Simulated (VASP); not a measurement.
# GaSb (P6_3mc) in VASP: single point with LDA

Aim: the single point of GaSb with LDA.

All numbers are computed with VASP 6.6.1; they aren't measurements. Logs are shortened: lines on timing, memory, paths and dates and some standing lists are left out, and cuts for length are marked.

### Step 1. Starting point

Symmetry: P6_3mc, No. 186, hexagonal system. Conventional cell: a = 4.321 Å, b = 4.321 Å, c = 7.133 Å, α = 90.00°, β = 90.00°, γ = 120.00°. Ga (site symmetry 3m) is surrounded by 4 Sb at 2.65 to 2.66 Å. Around Sb (site symmetry 3m) lie 4 Ga at 2.65 to 2.66 Å.

Measurements of this composition are mostly on another form, of space group No. 216.

### Step 2. Single point, LDA

File INCAR:

```
SYSTEM = GaSb
PREC = Accurate ; ENCUT = 520
EDIFF = 1E-6 ; ISMEAR = 0
SIGMA = 0.1 ; LREAL = .False.
LASPH = .True. ; NELM = 100
ALGO = Normal ; ISIF = 2
LWAVE = .False. ; LCHARG = .False.
GGA = CA ; NBANDS = 26
```

File KPOINTS:

```
regular mesh
0
Gamma
  6 6 4
  0 0 0
```

File POSCAR:

```
GaSb
1.0
    4.3205190237      0.0000000000      0.0000000000
   -2.1602595118      3.7416792320      0.0000000000
    0.0000000000      0.0000000000      7.1329654700
Ga Sb
2 2
Direct
    0.6666666700      0.3333333300      0.5006830800
    0.3333333300      0.6666666700      0.0006830800
    0.6666666700      0.3333333300      0.8742169200
    0.3333333300      0.6666666700      0.3742169200
```

Potentials or basis: VASP PAW LDA potentials, release 64 (Ga_d, Sb).

The run is started by

```bash
cat potpaw_LDA.64/Ga_d/POTCAR potpaw_LDA.64/Sb/POTCAR > POTCAR
mpirun -np 1 vasp_std > vasp.out
```

OUTCAR:

```text
SYSTEM = GaSb
   PREC = Accurate
   ENCUT = 520
   EDIFF = 1E-6
   ISMEAR = 0
   LREAL = .False.
   LASPH = .True.
   NELM = 100
   ISIF = 2
   GGA = CA

 ion  position               nearest neighbor table
   1  0.667  0.333  0.501-   4 2.65   4 2.65   4 2.65   3 2.66
   2  0.333  0.667  0.001-   3 2.65   3 2.65   3 2.65   4 2.66
   3  0.667  0.333  0.874-   2 2.65   2 2.65   2 2.65   1 2.66
   4  0.333  0.667  0.374-   1 2.65   1 2.65   1 2.65   2 2.66

  LATTYP: Found a hexagonal cell.
 ALAT       =     4.3205190237
 C/A-ratio  =     1.6509510619

  Lattice vectors:

 A1 = (   4.3205190237,   0.0000000000,   0.0000000000)
 A2 = (  -2.1602595118,   3.7416792320,   0.0000000000)
 A3 = (   0.0000000000,   0.0000000000,   7.1329654700)

Analysis of symmetry for initial positions (statically):
=====================================================================
 Subroutine PRICEL returns:
 Original cell was already a primitive cell.

 Routine SETGRP: Setting up the symmetry group for a
 hexagonal supercell.

 Subroutine GETGRP returns: Found 12 space group operations
 (whereof  6 operations were pure point group operations)
 out of a pool of 24 trial point group operations.

The static configuration has the point symmetry C_3v.
 The point group associated with its full space group is C_6v.

Analysis of symmetry for dynamics (positions and initial velocities):
=====================================================================
 Subroutine PRICEL returns:
 Original cell was already a primitive cell.

 Routine SETGRP: Setting up the symmetry group for a
 hexagonal supercell.

 Subroutine GETGRP returns: Found 12 space group operations
 (whereof  6 operations were pure point group operations)
 out of a pool of 24 trial point group operations.

The dynamic configuration has the point symmetry C_3v.
 The point group associated with its full space group is C_6v.

 Subroutine INISYM returns: Found 12 space group operations
 (whereof  6 operations are pure point group operations),
 and found     1 'primitive' translations

----------------------------------------------------------------------------------------

                                     Primitive cell

  volume of cell :     115.3115

  direct lattice vectors                    reciprocal lattice vectors
     4.320519024  0.000000000  0.000000000     0.231453674  0.133629841  0.000000000
    -2.160259512  3.741679232  0.000000000     0.000000000  0.267259682  0.000000000
     0.000000000  0.000000000  7.132965470     0.000000000  0.000000000  0.140194146

  length of vectors
     4.320519024  4.320519024  7.132965470     0.267259682  0.267259682  0.140194146

  position of ions in fractional coordinates (direct lattice)
     0.666666670  0.333333330  0.500683080
     0.333333330  0.666666670  0.000683080
     0.666666670  0.333333330  0.874216920
     0.333333330  0.666666670  0.374216920

  ion indices of the primitive-cell ions
   primitive index   ion index
                 1           1
                 2           2
                 3           3
                 4           4

----------------------------------------------------------------------------------------

 KPOINTS: regular mesh

Automatic generation of k-mesh.
 Grid dimensions read from file:
 generate k-points for:    6    6    4

 Generating k-lattice:

  Cartesian coordinates                     Fractional coordinates (reciprocal lattice)
     0.038575612  0.022271640  0.000000000     0.166666667  0.000000000  0.000000000
     0.000000000  0.044543280  0.000000000     0.000000000  0.166666667  0.000000000
     0.000000000  0.000000000  0.035048536     0.000000000  0.000000000  0.250000000

  Length of vectors
     0.044543280  0.044543280  0.035048536

  Shift w.r.t. Gamma in fractional coordinates (k-lattice)
     0.000000000  0.000000000  0.000000000

 Subroutine IBZKPT returns following result:
 ===========================================

 Found     21 irreducible k-points:

 Following reciprocal coordinates:
            Coordinates               Weight
  0.000000  0.000000  0.000000      1.000000
  0.166667 -0.000000  0.000000      6.000000
  0.333333  0.000000  0.000000      6.000000
  0.500000  0.000000  0.000000      3.000000
  0.166667  0.166667  0.000000      6.000000
  0.333333  0.166667  0.000000     12.000000
[... 13 lines left out ...]
  0.333333  0.166667  0.500000     12.000000
  0.333333  0.333333  0.500000      2.000000
   k-points           NKPTS =     21   k-points in BZ     NKDIM =     21   number of bands    NBANDS=     26
   number of dos      NEDOS =    301   number of ions     NIONS =      4
   total plane-waves  NPLWV =  55296
   dimension x,y,z NGX =    32 NGY =   32 NGZ =   54
   dimension x,y,z NGXF=    64 NGYF=   64 NGZF=  108
   ions per type =               2   2
   NGX,Y,Z   is equivalent  to a cutoff of  12.31, 12.31, 12.59 a.u.
   NGXF,Y,Z  is equivalent  to a cutoff of  24.63, 24.63, 25.17 a.u.
 SYSTEM =  GaSb
   PREC   = accura    normal or accurate (medium, high low for compatibility)
   ISTART =      0    job   : 0-new  1-cont  2-samecut
   ICHARG =      2    charge: 1-file 2-atom 10-const
   ISPIN  =      1    spin polarized calculation?
   LNONCOLLINEAR =      F non collinear calculations
   LSORBIT =      F    spin-orbit coupling
   LASPH  =      T    aspherical Exc in radial PAW
   ENCUT  =  520.0 eV  38.22 Ry    6.18 a.u.   8.03  8.03 13.26*2*pi/ulx,y,z
   NELM   =    100;   NELMIN=  2; NELMDL= -5     # of ELM steps
   EDIFF  = 0.1E-05   stopping-criterion for ELM
   LREAL  =      F    real-space projection
   EDIFFG = 0.1E-04   stopping-criterion for IOM
   NSW    =      0    number of steps for IOM
   IBRION =     -1    ionic relax: 0-MD 1-quasi-New 2-CG
   NFREE  =      0    steps in history (QN), initial steepest desc. (CG)
   ISIF   =      2    stress and relaxation
   ISYM   =      2    0-nonsym 1-usesym 2-fastsym
   POTIM  = 0.5000    time-step for ionic-motion
   TEBEG  =    0.0;   TEEND  =   0.0 temperature during run
   PSTRESS=    0.0 pullay stress
   NELECT =      36.0000    total number of electrons
   NUPDOWN=      -1.0000    fix difference up-down
   EMIN   =  10.00;   EMAX   =-10.00  energy-range for DOS
   EFERMI =   0.00;   METHOD = LEGACY
   ISMEAR =     0;   SIGMA  =   0.10  broadening in eV -4-tet -1-fermi 0-gaus
   EFERMI_NEDOS =   21; number of points for ismear=-14 and -15
   IALGO  =     38    algorithm
   IMIX   =      4    mixing-type and parameters
     AMIX     =   0.40;   BMIX     =  1.00
     AMIX_MAG =   1.60;   BMIX_MAG =  1.00
  volume/ion in A,a.u.               =      28.83       194.54
  Fermi-wavevector in a.u.,A,eV,Ry     =   1.110584  2.098700 16.781387  1.233397
  Thomas-Fermi vector in A             =   2.247137
   LORBIT       =      0    0 simple, 1 ext, 2 COOP (PROOUT), +10 PAW based schemes
   GGA     = CA    functional components
   LHFCALC =     F    Hartree Fock is set to
   AEXX    =    0.0000 exact exchange contribution
   IVDW    =     0    specifies the selected vdW correction
   LEPSILON=     F    determine dielectric tensor
   LRPA    =     F    only Hartree local field effects (RPA)
 non-spin polarized calculation
 Gauss-broadening in eV      SIGMA  =   0.10
  energy-cutoff  :      520.00
  volume of cell :      115.31
 maximum number of plane-waves:      3120
   NGX = 17   NGY = 17   NGZ = 27

 number of electron      36.0000004 magnetization

 Free energy of the ion-electron system (eV)
  ---------------------------------------------------
  ext. energy  EPLUGINS =         0.00000000
  ---------------------------------------------------
  free energy    TOTEN  =       -17.24157477 eV

  energy without entropy =      -17.24038897  energy(sigma->0) =      -17.24098187

 E-fermi :   4.6997     XC(G=0):  -9.3616

 val. band max:        4.5836031176   @ k =   0.0000   0.0000   0.0000
 cond. band min:       4.7177692139   @ k =   0.0000   0.0000   0.0000
 fundamental gap:      0.1341660963
 Fermi energy:         4.6996542145

 k-point     1 :       0.0000    0.0000    0.0000
  band No.  band energies     occupation
      1     -10.5551      2.00000
      2     -10.5296      2.00000
      3     -10.5269      2.00000
      4     -10.5269      2.00000
      5     -10.5193      2.00000
      6     -10.5193      2.00000
[... 18 lines left out ...]
     25       9.0354      0.00000
     26      10.0585      0.00000

 k-point     2 :       0.1667   -0.0000    0.0000
  band No.  band energies     occupation
      1     -10.5595      2.00000
      2     -10.5345      2.00000
      3     -10.5265      2.00000
      4     -10.5242      2.00000
      5     -10.5159      2.00000
      6     -10.5157      2.00000
[... 18 lines left out ...]
     25       9.9741      0.00000
     26      10.0581      0.00000

 k-point     3 :       0.3333    0.0000    0.0000
  band No.  band energies     occupation
      1     -10.5673      2.00000
      2     -10.5492      2.00000
      3     -10.5211      2.00000
      4     -10.5195      2.00000
      5     -10.5095      2.00000
      6     -10.5091      2.00000
[... 18 lines left out ...]
     25      10.8565      0.00000
     26      11.1371      0.00000

 k-point     4 :       0.5000    0.0000    0.0000
  band No.  band energies     occupation
      1     -10.5706      2.00000
      2     -10.5568      2.00000
      3     -10.5187      2.00000
      4     -10.5177      2.00000
      5     -10.5066      2.00000
      6     -10.5059      2.00000
[... 18 lines left out ...]
     25      11.4947      0.00000
     26      11.7948      0.00000
[... 409 lines left out ...]
      1     -10.5550      2.00000
      2     -10.5550      2.00000
      3     -10.5179      2.00000
      4     -10.5179      2.00000
      5     -10.5151      2.00000
      6     -10.5151      2.00000
[... 18 lines left out ...]
     25       9.9651      0.00000
     26       9.9651      0.00000

 k-point    20 :       0.3333    0.1667    0.5000
  band No.  band energies     occupation
      1     -10.5616      2.00000
      2     -10.5616      2.00000
      3     -10.5143      2.00000
      4     -10.5143      2.00000
      5     -10.5124      2.00000
      6     -10.5124      2.00000
[... 18 lines left out ...]
     25      10.8934      0.00000
     26      10.8934      0.00000

 k-point    21 :       0.3333    0.3333    0.5000
  band No.  band energies     occupation
      1     -10.5625      2.00000
      2     -10.5625      2.00000
      3     -10.5129      2.00000
      4     -10.5129      2.00000
      5     -10.5127      2.00000
      6     -10.5127      2.00000
[... 18 lines left out ...]
     25      10.7448      0.00000
     26      10.7448      0.00000

------------------------ aborting loop because EDIFF is reached ----------------------------------------

  FORCE on cell =-STRESS in cart. coord.  units (eV):
  Direction    XX          YY          ZZ          XY          YZ          ZX
  --------------------------------------------------------------------------------------
  -------------------------------------------------------------------------------------
  Total       -1.2932762     -1.2932762     -1.4828096     -0.0000000      0.0000000      0.0000000
  in kB      -17.9692221    -17.9692221    -20.6026640     -0.0000000      0.0000000      0.0000000
  external PRESSURE =     -18.8470361 kB  Pullay stress =       0.0000000 kB

 VOLUME and BASIS-vectors are now :
 -----------------------------------------------------------------------------
  energy-cutoff  :      520.00
  volume of cell :      115.31
      direct lattice vectors                 reciprocal lattice vectors
     4.320519024  0.000000000  0.000000000     0.231453674  0.133629841  0.000000000
    -2.160259512  3.741679232  0.000000000     0.000000000  0.267259682  0.000000000
     0.000000000  0.000000000  7.132965470     0.000000000  0.000000000  0.140194146

 POSITION                                       TOTAL-FORCE (eV/Angst)
 -----------------------------------------------------------------------------------
      2.16026      1.24723      3.57136         0.000000     -0.000000     -0.011095
     -0.00000      2.49445      0.00487        -0.000000      0.000000     -0.011095
      2.16026      1.24723      6.23576        -0.000000     -0.000000      0.011095
     -0.00000      2.49445      2.66928        -0.000000      0.000000      0.011095
 -----------------------------------------------------------------------------------
    total drift:                               -0.000010      0.000005      0.002209

  FREE ENERGIE OF THE ION-ELECTRON SYSTEM (eV)
  ---------------------------------------------------
  free  energy   TOTEN  =       -17.2415747654 eV

  energy  without entropy=      -17.2403889652  energy(sigma->0) =      -17.24098187
```

Run time: 39 s. Hardware: 1 thread of Intel Xeon Platinum 8488C (Sapphire Rapids), shared host; peak memory 0.21 GiB.

What came out:

```
Free energy            : -17.2416 eV
Pressure               : -1.9 GPa
Largest force          : 0.011 eV/Å
Band gap on the k mesh : none (metal or under the smearing width)
```

Forces on the atoms (eV/Å):
```
Ga   0.000  0.000 -0.011
Ga   0.000  0.000 -0.011
Sb   0.000  0.000  0.011
Sb   0.000  0.000  0.011
```

Stress tensor (GPa, compression positive):
```
-1.80  0.00  0.00
 0.00 -1.80  0.00
 0.00  0.00 -2.06
```

Levels at points of the mesh, in eV from the Fermi level:
```csv
k point,band 14,band 15,band 16,band 17,band 18,band 19,band 20,band 21,band 22,band 23
"(0.00, 0.00, 0.00)",-1.24,-1.24,-0.26,-0.12,0.02,0.02,0.05,2.51,2.51,2.86
"(0.50, 0.00, 0.00)",-5.77,-3.89,-2.61,-2.35,-1.22,0.73,1.54,3.27,3.63,4.24
"(0.00, 0.00, 0.50)",-4.20,-0.72,-0.72,-0.72,-0.72,0.70,0.70,3.35,3.35,3.35
"(0.50, 0.00, 0.50)",-6.60,-2.18,-2.18,-2.04,-2.04,0.64,0.64,2.22,2.22,5.64
```

Caveat: this crystal is a semiconductor, whose small gap the functional closes, so the metal is an error of the method.
